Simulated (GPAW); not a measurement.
Runs of GPAW 26.7.0 on TiSe2. Symmetry: P-3m1, No. 164, trigonal system. The conventional cell has a = 3.536 Å, b = 3.536 Å, c = 6.004 Å, α = 90.00°, β = 90.00°, γ = 120.00°. Se (site symmetry 3m) is surrounded by 3 Ti at 2.55 Å. Around Ti (site symmetry -3m) lie 6 Se at 2.55 Å. 

```csv
task,level,potentials or basis,spin,cell,k mesh,ranks,eigensolver,optimizer,fmax,max steps,gap on the mesh (eV),pressure (GPa),relaxed volume (Å³/atom),largest force (eV/Å)
relaxation of cell and atoms,OLYP,"PAW data sets generated in the run's folder for this functional, pw",off,relaxed,6 × 6 × 3,-,davidson,BFGS,0.02 eV/Å,100,none,0.0,29.95,0.01
relaxation of cell and atoms,OLYP+D4,"PAW data sets generated in the run's folder for this functional, pw",off,relaxed,6 × 6 × 3,-,davidson,BFGS,0.05 eV/Å,100,none,-0.2,20.12,0.01
band structure,M06-L,"GPAW PAW data sets (gpaw-data 1.2.1), pw","SOC, no magnetisation",as given,6 × 6 × 3,-,-,-,-,-,-,(b),-,(a)
band structure,revPBE,"the program's PAW data sets (release 1.2.1) made for this functional, pw","SOC, no magnetisation",as given,6 × 6 × 3,-,-,-,-,-,-,3.2,-,0.19
band structure,SCAN,"GPAW PAW data sets (gpaw-data 1.2.1), pw","SOC, no magnetisation",as given,6 × 6 × 3,-,-,-,-,-,-,(c),-,0.13
```

Alike in all rows: cutoff (eV) 600; smearing fermi-dirac 0.05 eV.

Task: Fill in the values left out.

Result: (a) 0.33; (b) 1.5; (c) 0.4.

Caveats: spin-orbit coupling was added after a scalar SCF, so levels and gaps hold it while energy, forces, pressure and moments don't (some runs); this program's spin-orbit splittings come out too wide for heavy elements (some runs); the real-space grid changes only in steps as the cell moves (some runs); the PAW data sets were made with another functional, which shifts forces and pressure a little (some runs); the volume moved by over 15 % at a fixed basis, so the end points are rough (some runs); this functional lacks dispersion, which binds the layers, so the pressure and a relaxed spacing across them are unreliable, and here the layers came unbound (some runs); the volume moved by +38 % from the deposited cell, more than functionals usually miss (some runs).

A k mesh can miss the band edges, and rows without SOC leave out spin-orbit coupling on Se.

A gap of «none» marks a metal or a gap under the smearing width.

Runs at the PBE level aren't shown here.

Wall-clock times with 3 atoms in the input: revPBE band structure, 35 s; OLYP+D4 cell relaxation, 2 min; SCAN band structure, 2.1 min; M06-L band structure, 2.5 min; OLYP cell relaxation, 4.5 min. They ran on one thread of Intel Xeon Platinum 8488C (Sapphire Rapids). This isn't a like-for-like benchmark. The hosts were shared with other jobs, which can slow a run.
